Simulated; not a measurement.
# NbIr: strain energy, fitted

NbIr, P4/mmm, a = 2.874 Å, c = 3.890 Å. The structure is a COD entry; whether it is the stable form wasn't checked. The program: PBE, PAW, 420 eV, Γ-centred 14×14×12 mesh on 2 atoms, Gaussian smearing 0.10 eV; no spin polarisation. Series: strain along c alone, the other axes held, atoms fixed by symmetry; x is the strain in per cent. y is the free energy over the unstrained cell, V0 = 16.060 Å³/atom.

```
x (%) y (meV/atom)
 -6.0             ?
 -4.0         37.61
 -2.0          9.04
  0.0          0.00
  2.0          8.26
  4.0         31.55
  6.0         67.44
```

Task: Fit y = c2 x² + c3 x³ to the other rows, turn c2 into a modulus, and predict the missing energy.

Result: Least squares on the rows shown. y = 2.1603 x² − 0.047760 x³. In eV per unit strain² c2 is 21.60; this is C33 with relaxed ions (E = ½ C33 V0 ε²): 2 × 21.60 × 160.2 / (16.060) = 431 GPa. At x = -6.0 the fit asked for gives 88.09 meV/atom. The run gave 87.70 meV/atom, so the fit is 0.39 meV/atom too high, 0.44 % of the span of the series, against an rms of 0.02 meV/atom on the fitted rows. The row lies outside the fitted range. With a term in x⁴ added, a fit to the same known rows predicts 87.91 meV/atom, which recovers part of the miss; the known rows don't hold the rest.

Spin–orbit coupling is left out, which can shift energies with elements as heavy as these.

Cost: 7 of the runs behind this (PBE single point; inputs of 2 atoms) took 4 to 9.4 s of wall time each (median 4.4 s), on one thread (processor not recorded). The program was a development build.
